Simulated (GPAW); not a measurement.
Ti3AlN:

```xyz
5
Lattice="4.1170 0.0000 0.0000 0.0000 4.1170 0.0000 0.0000 0.0000 4.1170" Properties=species:S:1:pos:R:3 pbc="T T T"
Ti    0.0000    2.0585    2.0585
Ti    2.0585    2.0585    0.0000
Ti    2.0585    0.0000    2.0585
Al    0.0000    0.0000    0.0000
N     2.0585    2.0585    2.0585
```

The cell comes from a database or a generator and needn't be the stable form of this composition.

* Program: GPAW 26.7.0
* Task: relaxation of cell and atoms
* Functional: RPBE
* Potentials or basis: the program's PAW data sets (release 1.2.1) made for this functional
* Cutoff: 800 eV
* Basis: pw
* k mesh: 7 × 7 × 7
* Occupations: gaussian, width 0.1 eV
* Spin: no spin polarisation

At the start: pressure 4.9 GPa; volume 13.96 Å³/atom.

Problem. Where does the relaxation end?

Solution. Over 3 steps the energy falls by 7.5 meV/atom and the volume is 14.37 Å³/atom (+2.9 %); space group Pm-3m (No. 221, to 0.05 Å).

Step by step:
```csv
step,energy change (eV),largest force (eV/Å),pressure (GPa),volume (Å³)
1,0.0000,0.0000,4.91,69.78
2,-0.0081,0.0000,4.27,70.04
3,-0.0375,0.0000,0.14,71.84
```

Final structure:
```
Ti Al N
1.0
     4.15701    0.00000    0.00000
     0.00000    4.15701    0.00000
     0.00000    0.00000    4.15701
Ti Al N
3 1 1
Direct
  0.00000 0.50000 0.50000
  0.50000 0.50000 0.00000
  0.50000 0.00000 0.50000
  0.00000 0.00000 0.00000
  0.50000 0.50000 0.50000
```

Caveat: the real-space grid changes only in steps as the cell moves.

Timing: the RPBE cell relaxation behind this (5 atoms in its input) took 2.7 min on one thread of Arm Neoverse V1. The host was shared, so the time is rough.
